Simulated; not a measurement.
input.yaml

```yaml
crystal:
  lattice:
    - [8.0601468099, 0.0, 0.0]
    - [-4.0300734049, 6.9802918956, 0.0]
    - [0.0, 0.0, 25.323876445]
  atoms:
    - { symbol: Ge, position: [0.6666666667, 0.3333333333, 0.3159074013] }
    - { symbol: Ge, position: [0.6666666667, 0.8333333333, 0.3159074013] }
    - { symbol: Ge, position: [0.1666666667, 0.3333333333, 0.3159074013] }
    - { symbol: Ge, position: [0.1666666667, 0.8333333333, 0.3159074013] }
    - { symbol: Ge, position: [0.5, 0.5, 0.3483919734] }
    - { symbol: Ge, position: [0.5, 0.0, 0.3483919734] }
    - { symbol: Ge, position: [0.0, 0.5, 0.3483919734] }
    - { symbol: Ge, position: [0.0, 0.0, 0.3483919734] }
    - { symbol: Ge, position: [0.0, 0.5, 0.4507479954] }
    - { symbol: Ge, position: [0.0, 0.0, 0.4507479954] }
    - { symbol: Ge, position: [0.5, 0.5, 0.4507479954] }
    - { symbol: Ge, position: [0.5, 0.0, 0.4507479954] }
    - { symbol: Ge, position: [0.8333333333, 0.6666666667, 0.4815074906] }
    - { symbol: Ge, position: [0.8333333333, 0.1666666667, 0.4815074906] }
    - { symbol: Ge, position: [0.3333333333, 0.6666666667, 0.4815074906] }
    - { symbol: Ge, position: [0.3333333333, 0.1666666667, 0.4815074906] }
    - { symbol: Si, position: [0.4845042234, 0.1735823496, 0.6841620886] }
    - { symbol: Si, position: [0.4845042234, 0.1735823496, 0.5959725886] }
    - { symbol: H, position: [0.3023248217, 0.0138324869, 0.703460082] }
    - { symbol: H, position: [0.5069186859, 0.3557579306, 0.703460082] }
    - { symbol: H, position: [0.6442492677, 0.1511684274, 0.703460082] }
    - { symbol: H, position: [0.4620728025, -0.0085921104, 0.5766745953] }
    - { symbol: H, position: [0.6666666667, 0.3333333333, 0.5766745953] }
    - { symbol: H, position: [0.3247422207, 0.1959973928, 0.5766745953] }
basis:
  ecutwfc: 420
kpoints:
  mp_grid: { grid: [3, 3, 1] }
hamiltonian:
  xc: pbe
  dispersion: d3bj
scf:
  occupations: { method: gaussian, width: 0.1 }
output:
  forces: true
  eigenvalues: true
  write_density: true
  write_potential: true
  elf: true
  volumetric_format: npy
relax:
  adjacent_minimum: "off"
  f_tol: 0.04
  max_steps: 100
  constraints: [{ sites: [0, 1, 2, 3, 4, 5, 6, 7] }]
efield:
  axis: 3
  dipole_correction: true
  ramp_width: 0.04
```

Launched with
```bash
dft run input.yaml --threads 4 --pin off --max-ram 10240MiB --backend cpu --events-out ev --progress --plain --runs-dir out
```

Level of theory: DFT PBE+D3(BJ), scalar-relativistic, plane waves, PAW.

Abridged output (iterations and final results):

```
SCF iter   1: F=—  HF=-70083.920157 eV  |F-HF|=—  |Δ(HF+E_count)|=         —  Δρ=1.75e-3  dr2=1.42e-1  ethr=1.77e-3  p=0.025 e·Å  D=3.18e-3 V/Å  ΔV_dip=-0.08 eV  dr2_dipole=1.83e-2  V_vac-E_F(+/−)=4.57/4.66 eV  ⟨swp⟩=6.0  Hψ=2668  notcnv=0  defer=23
efield: sawtooth ramp at fractional position 0.9897 (placed from the atoms, in the widest stretch of the axis that holds none; the zero of the levels goes with the place), width 0.0400; the density the first Hamiltonian is built on has a dipole p = 0.025 e·Å; the dipole correction subtracts the counter field D = 3.18e-3 V/Å, which shifts the + side's vacuum level by -0.08 eV against the − side's; the planar-averaged density in the ramp window peaks in size at 1.3e-5 e/Å³
SCF iter   2: F=—  HF=-70083.910204 eV  |F-HF|=—  |Δ(HF+E_count)|=   9.95e-3  Δρ=1.27e-3  dr2=6.63e-2  ethr=5.95e-5  p=0.155 e·Å  D=1.97e-2 V/Å  ΔV_dip=-0.50 eV  dr2_dipole=1.14e-2  V_vac-E_F(+/−)=4.13/4.63 eV  ⟨swp⟩=2.0  Hψ=1459  notcnv=0  defer=77
SCF iter   3: F=—  HF=-70083.897626 eV  |F-HF|=—  |Δ(HF+E_count)|=   1.26e-2  Δρ=2.06e-4  dr2=1.27e-3  ethr=2.79e-5  p=0.128 e·Å  D=1.63e-2 V/Å  ΔV_dip=-0.41 eV  dr2_dipole=6.57e-5  V_vac-E_F(+/−)=4.23/4.64 eV  ⟨swp⟩=2.0  Hψ=1218  notcnv=0  defer=77
SCF iter   4: F=—  HF=-70083.897301 eV  |F-HF|=—  |Δ(HF+E_count)|=   3.25e-4  Δρ=8.42e-5  dr2=2.09e-4  ethr=5.35e-7  p=0.128 e·Å  D=1.62e-2 V/Å  ΔV_dip=-0.41 eV  dr2_dipole=1.64e-5  V_vac-E_F(+/−)=4.23/4.64 eV  ⟨swp⟩=2.0  Hψ=1421  notcnv=0  defer=68
SCF iter   5: F=-70083.897291 eV  HF=-70083.897285 eV  |F-HF|=5.43e-6  |Δ(HF+E_count)|=   1.54e-5  Δρ=2.03e-5  dr2=7.24e-6  ethr=8.77e-8  p=0.128 e·Å  D=1.63e-2 V/Å  ΔV_dip=-0.41 eV  dr2_dipole=1.89e-7  V_vac-E_F(+/−)=4.23/4.64 eV  ⟨swp⟩=2.0  Hψ=1228  notcnv=0  defer=68
SCF iter   6: F=-70083.897293 eV  HF=-70083.897291 eV  |F-HF|=1.48e-6  |Δ(HF+E_count)|=   6.23e-6  Δρ=6.60e-6  dr2=7.25e-7  ethr=3.04e-9  p=0.129 e·Å  D=1.63e-2 V/Å  ΔV_dip=-0.41 eV  dr2_dipole=3.73e-9  V_vac-E_F(+/−)=4.23/4.64 eV  ⟨swp⟩=19.2  Hψ=6014  notcnv=0
SCF 1 converged in 6 iterations: F = -70083.897293 eV  dr2 = 7.25e-7
relax step   1: F+E_penalty+E_count = -70083.89729292 eV  Δ(F+E_penalty+E_count) = +0.000e0 eV  max|allowed force component| = 8.321e-1 eV/Å  Δτ_max = 0.0000 Å  (6 SCF iters, dr2 threshold 4.00e-5 eV, accepted)
Initial density: handed on by an earlier stage of this run
Initial wavefunctions: those handed on with the density
SCF iter   1: F=—  HF=-70084.173461 eV  |F-HF|=—  |Δ(HF+E_count)|=         —  Δρ=6.89e-3  dr2=4.49e-1  ethr=1.87e-4  p=0.129 e·Å  D=1.63e-2 V/Å  ΔV_dip=-0.41 eV  dr2_dipole=4.61e-3  V_vac-E_F(+/−)=4.23/4.64 eV  ⟨swp⟩=1.0  Hψ=2342  notcnv=0  defer=77
efield: sawtooth ramp at fractional position 0.9897 (handed on by an earlier solve), width 0.0400; the density the first Hamiltonian is built on has a dipole p = 0.129 e·Å; the dipole correction subtracts the counter field D = 1.63e-2 V/Å, which shifts the + side's vacuum level by -0.41 eV against the − side's; the planar-averaged density in the ramp window peaks in size at 7.3e-6 e/Å³
SCF iter   2: F=—  HF=-70084.148881 eV  |F-HF|=—  |Δ(HF+E_count)|=   2.46e-2  Δρ=2.13e-3  dr2=1.57e-1  ethr=1.87e-4  p=-0.031 e·Å  D=-3.95e-3 V/Å  ΔV_dip=0.10 eV  dr2_dipole=5.00e-3  V_vac-E_F(+/−)=4.73/4.63 eV  ⟨swp⟩=3.0  Hψ=923  notcnv=0  defer=77
SCF iter   3: F=—  HF=-70084.094190 eV  |F-HF|=—  |Δ(HF+E_count)|=   5.47e-2  Δρ=6.70e-4  dr2=1.23e-2  ethr=6.60e-5  p=0.132 e·Å  D=1.68e-2 V/Å  ΔV_dip=-0.42 eV  dr2_dipole=3.09e-4  V_vac-E_F(+/−)=4.22/4.64 eV  ⟨swp⟩=2.2  Hψ=1003  notcnv=0  defer=80
SCF iter   4: F=—  HF=-70084.090039 eV  |F-HF|=—  |Δ(HF+E_count)|=   4.15e-3  Δρ=1.19e-4  dr2=2.79e-4  ethr=5.18e-6  p=0.104 e·Å  D=1.32e-2 V/Å  ΔV_dip=-0.33 eV  dr2_dipole=1.93e-6  V_vac-E_F(+/−)=4.30/4.64 eV  ⟨swp⟩=2.2  Hψ=812  notcnv=0  defer=80
SCF iter   5: F=-70084.089987 eV  HF=-70084.089988 eV  |F-HF|=3.48e-7  |Δ(HF+E_count)|=   5.16e-5  Δρ=2.51e-5  dr2=1.08e-5  ethr=1.82e-8  p=0.103 e·Å  D=1.31e-2 V/Å  ΔV_dip=-0.33 eV  dr2_dipole=9.72e-7  V_vac-E_F(+/−)=4.31/4.64 eV  ⟨swp⟩=18.6  Hψ=6980  notcnv=0
SCF 2 converged in 5 iterations: F = -70084.089987 eV  dr2 = 1.08e-5
relax step   2: F+E_penalty+E_count = -70084.08998718 eV  Δ(F+E_penalty+E_count) = -1.927e-1 eV  max|allowed force component| = 2.475e-1 eV/Å  Δτ_max = 0.1940 Å  (5 SCF iters, dr2 threshold 4.33e-5 eV, accepted)
SCF iter   1: F=—  HF=-70084.153241 eV  |F-HF|=—  |Δ(HF+E_count)|=         —  Δρ=4.36e-3  dr2=1.81e-1  ethr=6.72e-4  p=0.103 e·Å  D=1.31e-2 V/Å  ΔV_dip=-0.33 eV  dr2_dipole=6.02e-3  V_vac-E_F(+/−)=4.31/4.64 eV  ⟨swp⟩=4.0  Hψ=1419  notcnv=0  defer=79
efield: sawtooth ramp at fractional position 0.9897 (handed on by an earlier solve), width 0.0400; the density the first Hamiltonian is built on has a dipole p = 0.103 e·Å; the dipole correction subtracts the counter field D = 1.31e-2 V/Å, which shifts the + side's vacuum level by -0.33 eV against the − side's; the planar-averaged density in the ramp window peaks in size at 5.6e-6 e/Å³
SCF iter   2: F=—  HF=-70084.141946 eV  |F-HF|=—  |Δ(HF+E_count)|=   1.13e-2  Δρ=1.33e-3  dr2=6.28e-2  ethr=7.60e-5  p=-0.031 e·Å  D=-3.89e-3 V/Å  ΔV_dip=0.10 eV  dr2_dipole=1.02e-2  V_vac-E_F(+/−)=4.72/4.62 eV  ⟨swp⟩=3.0  Hψ=1005  notcnv=0  defer=80
SCF iter   3: F=—  HF=-70084.120328 eV  |F-HF|=—  |Δ(HF+E_count)|=   2.16e-2  Δρ=4.33e-4  dr2=6.19e-3  ethr=2.64e-5  p=0.104 e·Å  D=1.32e-2 V/Å  ΔV_dip=-0.33 eV  dr2_dipole=1.39e-3  V_vac-E_F(+/−)=4.30/4.63 eV  ⟨swp⟩=3.0  Hψ=869  notcnv=0  defer=80
SCF iter   4: F=—  HF=-70084.118601 eV  |F-HF|=—  |Δ(HF+E_count)|=   1.73e-3  Δρ=8.78e-5  dr2=1.65e-4  ethr=2.60e-6  p=0.080 e·Å  D=1.02e-2 V/Å  ΔV_dip=-0.26 eV  dr2_dipole=3.14e-6  V_vac-E_F(+/−)=4.37/4.63 eV  ⟨swp⟩=2.0  Hψ=963  notcnv=0  defer=80
SCF iter   5: F=—  HF=-70084.118388 eV  |F-HF|=—  |Δ(HF+E_count)|=   2.13e-4  Δρ=1.68e-5  dr2=6.32e-6  ethr=6.95e-8  p=0.079 e·Å  D=9.99e-3 V/Å  ΔV_dip=-0.25 eV  dr2_dipole=1.20e-6  V_vac-E_F(+/−)=4.38/4.63 eV  ⟨swp⟩=2.0  Hψ=813  notcnv=0  defer=80
SCF iter   6: F=-70084.118388 eV  HF=-70084.118388 eV  |F-HF|=1.93e-7  |Δ(HF+E_count)|=   6.10e-7  Δρ=4.18e-6  dr2=2.41e-7  ethr=1.61e-9  p=0.079 e·Å  D=9.97e-3 V/Å  ΔV_dip=-0.25 eV  dr2_dipole=9.30e-9  V_vac-E_F(+/−)=4.38/4.63 eV  ⟨swp⟩=18.2  Hψ=5773  notcnv=0
SCF 3 converged in 6 iterations: F = -70084.118388 eV  dr2 = 2.41e-7
relax step   3: F+E_penalty+E_count = -70084.11838834 eV  Δ(F+E_penalty+E_count) = -2.840e-2 eV  max|allowed force component| = 7.333e-2 eV/Å  Δτ_max = 0.1323 Å  (6 SCF iters, dr2 threshold 3.83e-6 eV, accepted)
   ...
SCF iter   2: F=—  HF=-70084.158729 eV  |F-HF|=—  |Δ(HF+E_count)|=   2.04e-3  Δρ=3.02e-4  dr2=2.65e-3  ethr=6.85e-6  p=0.022 e·Å  D=2.79e-3 V/Å  ΔV_dip=-0.07 eV  dr2_dipole=5.47e-5  V_vac-E_F(+/−)=4.54/4.61 eV  ⟨swp⟩=2.0  Hψ=934  notcnv=0  defer=79
SCF iter   3: F=—  HF=-70084.158018 eV  |F-HF|=—  |Δ(HF+E_count)|=   7.11e-4  Δρ=1.38e-4  dr2=6.20e-4  ethr=1.11e-6  p=0.038 e·Å  D=4.88e-3 V/Å  ΔV_dip=-0.12 eV  dr2_dipole=2.05e-5  V_vac-E_F(+/−)=4.49/4.61 eV  ⟨swp⟩=3.0  Hψ=831  notcnv=0  defer=79
SCF iter   4: F=—  HF=-70084.157804 eV  |F-HF|=—  |Δ(HF+E_count)|=   2.14e-4  Δρ=2.60e-5  dr2=1.61e-5  ethr=2.60e-7  p=0.033 e·Å  D=4.18e-3 V/Å  ΔV_dip=-0.11 eV  dr2_dipole=5.79e-8  V_vac-E_F(+/−)=4.51/4.61 eV  ⟨swp⟩=2.0  Hψ=802  notcnv=0  defer=79
SCF iter   5: F=—  HF=-70084.157835 eV  |F-HF|=—  |Δ(HF+E_count)|=   3.15e-5  Δρ=5.23e-6  dr2=1.33e-6  ethr=6.77e-9  p=0.033 e·Å  D=4.18e-3 V/Å  ΔV_dip=-0.11 eV  dr2_dipole=1.32e-7  V_vac-E_F(+/−)=4.51/4.61 eV  ⟨swp⟩=3.0  Hψ=830  notcnv=0  defer=79
SCF iter   6: F=-70084.157835 eV  HF=-70084.157835 eV  |F-HF|=9.71e-9  |Δ(HF+E_count)|=   3.23e-7  Δρ=8.49e-7  dr2=1.03e-8  ethr=4.20e-11  p=0.033 e·Å  D=4.14e-3 V/Å  ΔV_dip=-0.10 eV  dr2_dipole=2.47e-10  V_vac-E_F(+/−)=4.51/4.61 eV  ⟨swp⟩=16.0  Hψ=5553  notcnv=0
SCF 19 converged in 6 iterations: F = -70084.157835 eV  dr2 = 1.03e-8
relax step  19: F+E_penalty+E_count = -70084.15783489 eV  Δ(F+E_penalty+E_count) = -1.881e-3 eV  max|allowed force component| = 8.707e-3 eV/Å  Δτ_max = 0.0470 Å  (6 SCF iters, accepted)
SCF iter   1: F=—  HF=-70084.160869 eV  |F-HF|=—  |Δ(HF+E_count)|=         —  Δρ=1.23e-3  dr2=1.32e-2  ethr=5.39e-5  p=0.033 e·Å  D=4.14e-3 V/Å  ΔV_dip=-0.10 eV  dr2_dipole=3.58e-7  V_vac-E_F(+/−)=4.51/4.61 eV  ⟨swp⟩=3.0  Hψ=1084  notcnv=0  defer=77
efield: sawtooth ramp at fractional position 0.9897 (handed on by an earlier solve), width 0.0400; the density the first Hamiltonian is built on has a dipole p = 0.033 e·Å; the dipole correction subtracts the counter field D = 4.14e-3 V/Å, which shifts the + side's vacuum level by -0.10 eV against the − side's; the planar-averaged density in the ramp window peaks in size at 6.8e-6 e/Å³
SCF iter   2: F=—  HF=-70084.159286 eV  |F-HF|=—  |Δ(HF+E_count)|=   1.58e-3  Δρ=2.85e-4  dr2=2.46e-3  ethr=5.53e-6  p=0.036 e·Å  D=4.55e-3 V/Å  ΔV_dip=-0.12 eV  dr2_dipole=9.78e-6  V_vac-E_F(+/−)=4.50/4.61 eV  ⟨swp⟩=2.2  Hψ=935  notcnv=0  defer=77
SCF iter   3: F=—  HF=-70084.158568 eV  |F-HF|=—  |Δ(HF+E_count)|=   7.18e-4  Δρ=1.21e-4  dr2=4.40e-4  ethr=1.03e-6  p=0.029 e·Å  D=3.73e-3 V/Å  ΔV_dip=-0.09 eV  dr2_dipole=5.20e-6  V_vac-E_F(+/−)=4.52/4.61 eV  ⟨swp⟩=3.0  Hψ=829  notcnv=0  defer=77
SCF iter   4: F=—  HF=-70084.158420 eV  |F-HF|=—  |Δ(HF+E_count)|=   1.48e-4  Δρ=2.21e-5  dr2=1.00e-5  ethr=1.85e-7  p=0.032 e·Å  D=4.13e-3 V/Å  ΔV_dip=-0.10 eV  dr2_dipole=3.69e-9  V_vac-E_F(+/−)=4.51/4.61 eV  ⟨swp⟩=2.0  Hψ=802  notcnv=0  defer=77
SCF iter   5: F=—  HF=-70084.158438 eV  |F-HF|=—  |Δ(HF+E_count)|=   1.79e-5  Δρ=4.07e-6  dr2=6.78e-7  ethr=4.22e-9  p=0.032 e·Å  D=4.06e-3 V/Å  ΔV_dip=-0.10 eV  dr2_dipole=4.32e-8  V_vac-E_F(+/−)=4.51/4.61 eV  ⟨swp⟩=3.0  Hψ=833  notcnv=0  defer=77
SCF iter   6: F=-70084.158438 eV  HF=-70084.158438 eV  |F-HF|=3.49e-9  |Δ(HF+E_count)|=   1.24e-7  Δρ=7.66e-7  dr2=1.26e-8  ethr=4.20e-11  p=0.032 e·Å  D=4.10e-3 V/Å  ΔV_dip=-0.10 eV  dr2_dipole=1.59e-11  V_vac-E_F(+/−)=4.51/4.61 eV  ⟨swp⟩=17.0  Hψ=5180  notcnv=0
SCF 20 converged in 6 iterations: F = -70084.158438 eV  dr2 = 1.26e-8
relax step  20: F+E_penalty+E_count = -70084.15843819 eV  Δ(F+E_penalty+E_count) = -6.033e-4 eV  max|allowed force component| = 1.233e-2 eV/Å  Δτ_max = 0.0487 Å  (6 SCF iters, accepted)
WARN: The output density's exchange-correlation potential varies sharply where the density is thin. Do not read a vacuum level from v_tot or v_xc, or from such a field of the output density. On a cell that repeats whose density bears no net charge and no dipole along the vacuum's axis use v_es (v_loc + v_h of the components); under efield.dipole_correction with no amplitude use v_es + v_field, which holds any external_charges[].barrier, or the levels of the report's work_function block, which leave it out; under a non-zero efield.amplitude the vacuum is tilted and has no level; on a cell that repeats and bears such a dipole with no correction it is tilted too, and efield.dipole_correction wi ...
SCF converged after 6 iterations
Free energy (F): -70084.158438 eV
Harris-Foulkes:  -70084.158438 eV  (|F-HF|=3.49e-9)
Internal energy: -70084.141211 eV  (E = F + TS)
E sigma→0 (E₀):  -70084.149825 eV
Entropy (-TS):   -0.017227 eV (-0.718 meV/atom)
Fermi energy:    -0.932542 eV
Dipole field:    D = 0.004097 V/Å  (p = 0.032258 e·Å, saw-weighted, corrected)
Work function:   Φ+ = 4.5086 eV   Φ− = 4.6124 eV
Levels:          The Fermi level and band energies are counted from a zero that moves with the ramp; work functions are not
--- Per-component energies (eV) ---
  E_band       = -4483.891949
  E_kinetic    = 1926.303323
  E_local      = -232368.327078  (includes V_loc(G=0)·N_el)
  E_nonlocal   = 6737.565054
  E_hartree    = 112687.879503
  E_xc         = -1362.635852
  E_vxc        = -1180.679421  (∫ρ·V_xc dr)
  E_paw        = -33325.412799  (= ΣΔE_a)
  E_vpaw       = -4976.871460  (= ΣTr[D̂ρ^β])
  E_aug_tail   = -0.002491  (compensation charges beyond the density's cutoff)
  E_efield     = 0.000066  (sawtooth field / dipole correction)
  E_vefield    = 2.365081  (∫n·V_field dr)
  E_ewald      = 75624.358506
  E_disp       = -3.869444  (pairwise vdW)
  E_smearing   = -0.017227  (= −TS)
--- Forces (eV/Å), atoms counted from 1 ---
  atom   1  Ge    -0.01974911    -0.00303665     0.12408305
  atom   2  Ge    -0.00572003    -0.00556415     0.07359212
  atom   3  Ge    -0.02157943    -0.01135111     0.13073185
  atom   4  Ge    -0.02813372    -0.00826354     0.12778261
  atom   5  Ge     0.01928231     0.01739600    -0.11490219
  atom   6  Ge     0.02566972     0.00298788    -0.12274323
  atom   7  Ge     0.00810810     0.00413641    -0.11353834
  atom   8  Ge     0.00116680    -0.00424543    -0.11136036
  atom   9  Ge     0.00194725    -0.00021227    -0.00086486
  atom  10  Ge     0.00326262     0.00003956     0.00095960
  atom  11  Ge     0.00188747    -0.00124203     0.00149144
  atom  12  Ge     0.00023933     0.00113044     0.00247835
  atom  13  Ge     0.00093813     0.00034180     0.00227505
  atom  14  Ge    -0.00018485     0.00192404     0.00147278
  atom  15  Ge    -0.00043409     0.00006897     0.00080410
  atom  16  Ge     0.00076076     0.00041343    -0.00350543
  atom  17  Si     0.00354895    -0.00821182     0.01153784
  atom  18  Si     0.00202063     0.00931569    -0.00068649
  atom  19  H      0.00920350     0.01232795    -0.00439458
  atom  20  H      0.00505648    -0.00064389    -0.00386155
  atom  21  H     -0.00818436     0.00212448    -0.00040787
  atom  22  H      0.00125382    -0.00717218    -0.00012941
  atom  23  H     -0.00083391    -0.00145567    -0.00178111
  atom  24  H      0.00039818    -0.00082711     0.00093471
--- Band table (eV; the first three rows and the last of 5) ---
  k-point 0: bands = ["-25.3665", "-25.3660", "-25.3643", "-25.3409", "-25.3400", "-25.3386", "-25.3317", "-25.3292", "-25.3277", "-25.3261", "-25.3150", "-25.3135", "-25.2920", "-25.2913", "-25.2896", "-25.2889", "-25.2868", "-25.2695", "-25.2687", "-25.2660", "-25.2650", "-25.2633", "-25.2594", "-25.2561", "-25.2550", "-25.2439", "-25.2438", "-25.2375", "-25.2304", "-25.2300", "-25.2284", "-25.2212", "-25.2199", "-25.2008", "-25.1996", "-25.1984", "-25.1906", "-25.1886", "-25.1883", "-25.1866", "-25.1708", "-25.1479", "-25.1453", "-25.1271", "-25.1199", "-25.1130", "-25.1110", "-25.1080", "-25.1063", "-25.1055", "-25.1026", "-25.0805", "-25.0770", "-25.0758", "-25.0755", "-25.0747", "-25.0 ...
  k-point 1: bands = ["-25.3671", "-25.3660", "-25.3626", "-25.3513", "-25.3458", "-25.3444", "-25.3347", "-25.3334", "-25.3312", "-25.3197", "-25.3147", "-25.3135", "-25.2963", "-25.2949", "-25.2918", "-25.2886", "-25.2867", "-25.2803", "-25.2729", "-25.2722", "-25.2610", "-25.2555", "-25.2528", "-25.2511", "-25.2453", "-25.2433", "-25.2362", "-25.2307", "-25.2280", "-25.2210", "-25.2187", "-25.2178", "-25.2106", "-25.1982", "-25.1949", "-25.1935", "-25.1927", "-25.1891", "-25.1783", "-25.1770", "-25.1646", "-25.1490", "-25.1467", "-25.1325", "-25.1182", "-25.1141", "-25.1126", "-25.1101", "-25.1088", "-25.1042", "-25.1008", "-25.0887", "-25.0868", "-25.0853", "-25.0828", "-25.0814", "-25.0 ...
  k-point 2: bands = ["-25.3670", "-25.3663", "-25.3626", "-25.3509", "-25.3471", "-25.3433", "-25.3342", "-25.3339", "-25.3305", "-25.3206", "-25.3152", "-25.3134", "-25.2968", "-25.2957", "-25.2904", "-25.2886", "-25.2867", "-25.2818", "-25.2737", "-25.2733", "-25.2593", "-25.2548", "-25.2483", "-25.2474", "-25.2444", "-25.2424", "-25.2382", "-25.2353", "-25.2279", "-25.2205", "-25.2200", "-25.2175", "-25.2115", "-25.1979", "-25.1954", "-25.1925", "-25.1918", "-25.1889", "-25.1787", "-25.1777", "-25.1653", "-25.1495", "-25.1466", "-25.1337", "-25.1173", "-25.1145", "-25.1132", "-25.1112", "-25.1098", "-25.1028", "-25.1009", "-25.0883", "-25.0867", "-25.0854", "-25.0830", "-25.0814", "-25.0 ...
  k-point 4: bands = ["-25.3667", "-25.3665", "-25.3626", "-25.3508", "-25.3457", "-25.3444", "-25.3361", "-25.3334", "-25.3305", "-25.3201", "-25.3150", "-25.3127", "-25.2961", "-25.2948", "-25.2922", "-25.2885", "-25.2866", "-25.2800", "-25.2727", "-25.2720", "-25.2617", "-25.2557", "-25.2532", "-25.2515", "-25.2452", "-25.2431", "-25.2362", "-25.2299", "-25.2282", "-25.2207", "-25.2187", "-25.2181", "-25.2106", "-25.1982", "-25.1947", "-25.1937", "-25.1928", "-25.1891", "-25.1783", "-25.1768", "-25.1647", "-25.1490", "-25.1469", "-25.1302", "-25.1209", "-25.1129", "-25.1124", "-25.1089", "-25.1081", "-25.1046", "-25.1027", "-25.0890", "-25.0871", "-25.0846", "-25.0829", "-25.0814", "-25.0 ...
--- Relaxed structure (20 steps of the walk, 17 accepted, 0 SCFs on fresh bases) ---
  F+E_penalty+E_count = -70084.15843819 eV   max|allowed force component| = 1.233e-2 eV/Å
  atoms:
    - { symbol: Ge, position: [0.66666666, 0.33333333, 0.31590740] }
    - { symbol: Ge, position: [0.6666666667, 0.83333333, 0.31590740] }
    - { symbol: Ge, position: [0.16666666, 0.33333333, 0.31590740] }
    - { symbol: Ge, position: [0.16666666, 0.83333333, 0.31590740] }
    - { symbol: Ge, position: [0.5, 0.5, 0.34839197] }
    - { symbol: Ge, position: [0.5, 0.0, 0.34839197] }
    - { symbol: Ge, position: [0.0, 0.5, 0.34839197] }
    - { symbol: Ge, position: [0.0, 0.0, 0.34839197] }
    - { symbol: Ge, position: [-0.01534982, 0.49365237, 0.45090422] }
    - { symbol: Ge, position: [-0.01893127, -0.00788700, 0.45098095] }
    - { symbol: Ge, position: [0.48458712, 0.49645711, 0.45070705] }
    - { symbol: Ge, position: [0.48515515, -0.00740848, 0.45041250] }
    - { symbol: Ge, position: [0.81744927, 0.65926594, 0.48233058] }
    - { symbol: Ge, position: [0.81746123, 0.16096519, 0.48251828] }
    - { symbol: Ge, position: [0.31741038, 0.66101825, 0.48285967] }
    - { symbol: Ge, position: [0.31739612, 0.16054576, 0.47878366] }
    - { symbol: Si, position: [0.59950655, 0.23779146, 0.69273279] }
    - { symbol: Si, position: [0.47834180, 0.20236606, 0.60651589] }
    - { symbol: H, position: [0.44382618, 0.10611079, 0.72955749] }
    - { symbol: H, position: [0.67749332, 0.43915903, 0.71154983] }
    - { symbol: H, position: [0.75653420, 0.19007595, 0.69418469] }
    - { symbol: H, position: [0.39160747, -0.00214649, 0.58968151] }
    - { symbol: H, position: [0.63740374, 0.32645103, 0.56935877] }
    - { symbol: H, position: [0.32851954, 0.26004988, 0.60469289] }
```

The relaxation met its thresholds.

Time: 13 min on 4 threads of Arm Neoverse V2, with other jobs on the host, peak memory 4 GiB.